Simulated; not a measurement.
## NbN: what changed settings do

The reference input for the program (plane-wave DFT with PAW):

```yaml
crystal:
  lattice:
    - [2.9720477118, 0.0, 0.0]
    - [-1.4860238559, 2.5738688197, 0.0]
    - [0.0, 0.0, 2.89967487]
  atoms:
    - { symbol: Nb, position: [0.66666667, 0.33333333, 0.5] }
    - { symbol: "N", position: [0.33333333, 0.66666667, 0.0] }
basis:
  ecutwfc: 420
kpoints:
  mp_grid: { grid: [6, 6, 6] }
hamiltonian:
  xc: pbe
scf:
  occupations: { method: gaussian, width: 0.1 }
output:
  forces: true
  stress: true
  eigenvalues: true
```

Command:

```bash
dft run input.yaml --threads 1 --pin off --max-ram 1331MiB --backend cpu --events-out ev --progress --plain --runs-dir out
```

The run converges in 6 SCF iterations on 28 irreducible k-points: pressure -4.14 GPa, no gap.

These settings were drawn at random to show what each does; none of the numbers is a converged property of the crystal. Each trial's input is given as a difference from the reference's; energies are extrapolated to zero smearing where there is one, and pressure is positive in compression. Charged cells sit in a uniform background, and their pressures hang on that convention.

**Question.** Trial 1:

```diff
 basis:
-  ecutwfc: 420
+  ecutwfc: 380
```

How does this run end?

**Answer.** The run converges in 6 SCF iterations on 28 irreducible k-points: energy 8.23 meV per atom above the reference, pressure -4.11 GPa, no gap. It warns that the cutoff lies under the recommended one, 420 eV for these potentials.

**Question.** Trial 2:

```diff
+total_charge: 2
-basis:
-  ecutwfc: 420
+basis: {}
 scf:
+  max_iter: 40
```

What does the program give?

**Answer.** The run converges in 7 SCF iterations on 28 irreducible k-points: pressure 75.06 GPa (with the neutralising background of the charged cell), no gap.

**Question.** Trial 3 (volume scaled):

```diff
 crystal:
   lattice:
-    - [2.9720477118, 0.0, 0.0]
-    - [-1.4860238559, 2.5738688197, 0.0]
-    - [0.0, 0.0, 2.89967487]
+    - [2.749777185, 0.0, 0.0]
+    - [-1.3748885925, 2.381376897, 0.0]
+    - [0.0, 0.0, 2.6828168908]
 basis:
-  ecutwfc: 420
+  ecutwfc: 150
 scf:
-  occupations: { method: gaussian, width: 0.1 }
+  occupations: { method: tetrahedron }
+  mixing: { ndim: 12, preconditioner: none }
+  initial_density: { chi_scale: 0, normalization: atom }
+  max_iter: 60
```

What does the program give?

**Answer.** The run converges in 9 SCF iterations on 28 irreducible k-points: energy 11.12 eV per atom above the reference, pressure 199 GPa (unreliable at so low a cutoff), no gap. It warns that the printed bands weren't solved further after the SCF; that the cutoff lies under the recommended one, 420 eV for these potentials; that forces and stress under tetrahedra may miss the energy's slope.

**Question.** Trial 4:

```diff
+total_charge: 2
 kpoints:
-  mp_grid: { grid: [6, 6, 6] }
+  mp_grid: { kspacing: 0.39 }
 hamiltonian:
-  xc: pbe
+  xc: rpbe
 scf:
-  occupations: { method: gaussian, width: 0.1 }
+  occupations: { method: gaussian, width: 0.51 }
+  convergence: { dr2_threshold: "1e-8 eV" }
```

How does this run end?

**Answer.** The run converges in 8 SCF iterations on 32 irreducible k-points: pressure 79.99 GPa (with the neutralising background of the charged cell), no gap. It warns that the SCF threshold is loose for the stress.

**Question.** Trial 5 (volume scaled):

```diff
 crystal:
   lattice:
-    - [2.9720477118, 0.0, 0.0]
-    - [-1.4860238559, 2.5738688197, 0.0]
-    - [0.0, 0.0, 2.89967487]
+    - [2.8459064224, 0.0, 0.0]
+    - [-1.4229532112, 2.4646272586, 0.0]
+    - [0.0, 0.0, 2.7766052686]
```

How does this run end?

**Answer.** The run converges in 6 SCF iterations on 28 irreducible k-points: energy 156 meV per atom above the reference, pressure 46.91 GPa, no gap.

**Question.** Trial 6:

```diff
 scf:
-  occupations: { method: gaussian, width: 0.1 }
+  occupations: { method: fixed }
+  max_iter: 61
```

How does this run end?

**Answer.** The run converges in 6 SCF iterations on 28 irreducible k-points: energy 2.38 meV per atom above the reference, pressure -3.91 GPa, no gap. It warns that bands overlap at the filling; that the bands looked metallic on the way.

**Question.** Trial 7:

```diff
 crystal:
   atoms:
-    - { symbol: Nb, position: [0.66666667, 0.33333333, 0.5] }
+    - { symbol: Nb, position: [0.6666666667, 0.3333333333, 0.5], spin: 3.0 }
 basis:
-  ecutwfc: 420
+  ecutwfc: 170
 kpoints:
-  mp_grid: { grid: [6, 6, 6] }
+  mp_grid: { kspacing: 0.42 }
 hamiltonian:
-  xc: pbe
+  xc: pbesol
 scf:
-  occupations: { method: gaussian, width: 0.1 }
+  occupations: { method: methfessel_paxton, width: 0.0093 }
+  lower_state_search: "off"
 output:
+  populations: true
+magnetization:
+  spin_polarized: true
+  magnetic_field: 1
```

What happens?

**Answer.** The run converges in 12 SCF iterations on 28 irreducible k-points: pressure -16.82 GPa (unreliable at so low a cutoff), gap on the sampled k-points 0.26 eV (the reference is a metal, so it comes from the sampling or the changed settings), cell moment 0.00 μB (in the typed magnetic field). It warns that the cutoff lies under the recommended one, 420 eV for these potentials; that the count of filled bands differs between k-points; that the starting moments were lost; that the state wasn't tested for a lower one.

**Question.** Trial 8:

```diff
 basis:
-  ecutwfc: 420
+  xc_grid: 4
 hamiltonian:
-  xc: pbe
+  xc: lda
```

How does this run end?

**Answer.** The run converges in 6 SCF iterations on 28 irreducible k-points: pressure -17.94 GPa, no gap.

Wall time of the runs with 2 atoms in the input: LDA single point, 2.8 s; PBE single point (6 runs), 2.6 to 4 s each; RPBE single point, 5.2 s; PBEsol single point, 5.8 s. They ran on one thread (processor not recorded). This isn't a like-for-like benchmark. The program was a development build.
